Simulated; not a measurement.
Hf$_{3}$N$_{4}$: moving Hf off its site

Hf$_{3}$N$_{4}$, R-3m, a = 3.409 Å, c = 25.235 Å (as given, not relaxed at this level: -2.4 GPa, forces to 0.20 eV/Å). The structure is a Materials Project entry; whether it is the stable form wasn't checked. The program: r2SCAN, PAW, 500 eV, Γ-centred 12×12×12 mesh on 7 atoms, Gaussian smearing 0.05 eV; no spin polarisation.

```
Hf N
1.0
     1.70459    0.98415    8.41159
    -1.70459    0.98415    8.41159
     0.00000   -1.96830    8.41159
Hf N
3 4
Direct
  0.22199 0.22199 0.22199
  0.77801 0.77801 0.77801
  0.00000 0.00000 0.00000
  0.62189 0.62189 0.62189
  0.86774 0.86774 0.86774
  0.13226 0.13226 0.13226
  0.37811 0.37811 0.37811
```

Atom 3 (Hf) moves by x along the unit vector (0.000, 0.000, 1.000), with its periodic images; all else is held. y is the free energy of the cell over the start, F the force along the path summed over the moved atoms. Symmetry makes y even in x.

| x (Å) | y (meV) | F (eV/Å) |
| --- | --- | --- |
| -0.200 | 362.8 | 3.63 |
| -0.120 | 130.5 | 2.18 |
| -0.040 | 14.5 | 0.72 |
| 0.000 | 0.0 | 0.00 |
| 0.060 | 32.6 | -1.09 |
| 0.080 | 58.0 | -1.45 |
| 0.100 | 90.6 | -1.81 |
| 0.140 | ? | ? |
| 0.160 | 232.1 | -2.90 |
| 0.180 | 293.8 | -3.27 |

Problem. Fit y = c2 x² + c4 x⁴ to the energies of the other rows, give the force constant, and predict energy and force of the missing row.

Solution. Least squares on the rows shown. y = 9058.6 x² + 287.70 x⁴. The force constant is 2 c2 = 18.1 eV/Å², for the cell as given, at -2.4 GPa (for all images moving together, not for a lone atom). The force −dy/dx at the missing row is -2.54 eV/Å (computed -2.54). At x = 0.140 the fit asked for gives 177.7 meV. The run gave 177.7 meV, the same to the digits shown.

Spin–orbit coupling is left out, which can shift energies with elements as heavy as these.

The energy rises almost purely quadratically over the whole path. The quartic term is positive but contributes very little even at the largest displacement, so Hf sits in a single, nearly harmonic well with no sign of off-centring along this axis. The site is an inversion centre between two triangles of N. A shift along the axis shortens the bonds on one side and lengthens those on the other, so the odd terms of the bond potentials cancel and the stiffness of the polar Hf–N bonds remains.

Formally d⁰ Hf(IV) could gain energy off centre by mixing its empty 5d states with filled N 2p states. Here that gain evidently doesn't outweigh the short-range repulsion, probably because the Hf 5d states lie high in energy and the ion is large enough to fill its cage. Because the N atoms can't follow, the curvature isn't that of a phonon mode, and a softer distortion involving in-plane or concerted Hf–N motion remains possible.

Timing: 10 of the runs behind this (r2SCAN single point; inputs of 7 atoms) needed 35 to 58 s of wall time each (median 56 s), on 2 threads of Intel Xeon Platinum 8488C (Sapphire Rapids). Launch command: `dft run input.yaml --threads 2 --pin off --max-ram 5120MiB --backend cpu --events-out ev --progress --plain --runs-dir out`. The hosts were shared, so the times are rough. The program was a development build.
